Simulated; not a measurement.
A crystal relaxed with r2SCAN has space group P-6m2 (No. 187) and a = 2.910 Å, c = 3.893 Å.

```json
{"atom": "Xx", "site": "1f", "x": "0.6667", "y": "0.3333", "z": "0.5000"}
{"atom": "N", "site": "2g", "x": "0.0000", "y": "0.0000", "z": "0.8181"}
```

r2SCAN gives an indirect gap of 1.24 eV, from H to H–A (0.20 of the way from H); the least direct gap is 1.54 eV at H–A (0.10 of the way from H). HSE06 gives an indirect gap of 1.66 eV, from H to H–A (0.20 of the way from H); the least direct gap is 1.99 eV at H–A (0.10 of the way from H). A second conduction valley, at K, lies only 5 meV higher, so their order isn't settled. PBE gives an indirect gap of 1.12 eV, from H to H–A (0.20 of the way from H); the least direct gap is 1.41 eV at H–A (0.10 of the way from H). Meshes: r2SCAN 12×12×6, HSE06 9×9×4, PBE 12×12×6. r2SCAN's ε∞ is 14.6 along x and y, 10.5 along z.

Question: Which element is Xx?
A. W
B. Mo
C. Cr

Answer: A. Xx is W: WN2 (P-6m2) from a database of computed structures. W has 6 N at 2.09 Å and 6 W at 2.91 Å; N has 1 N at 1.42 Å and 3 W at 2.09 Å.

No spin polarisation and no zero-point or thermal motion.

Spin-orbit coupling is left out, which matters wherever the heavy atoms make up the band edges.

Where an edge lies off the special points, it is a point of the mesh or the k point where a search put PBE's edge or least direct gap, reused for the other functionals, whose own edges may lie a little apart; PBE's own value is read along its path and can be a few hundredths of an eV high.

The meshes of the hybrids are coarse, so their gaps aren't converged to the digits shown.

Cost: 8 timed runs behind this (inputs of 3 atoms) took 1.3 to 36 s of wall time each (median 8.6 s), on 2 threads of Intel Xeon 6975P-C (Granite Rapids). Among them: PBE band structure, 1.4 s; r2SCAN single point, 2.5 s; PBE relaxation, 7.1 s; r2SCAN relaxation, 10 s; HSE06 single point, 36 s. This isn't a like-for-like benchmark. The hosts were shared, so the times are rough. The program was a development build.
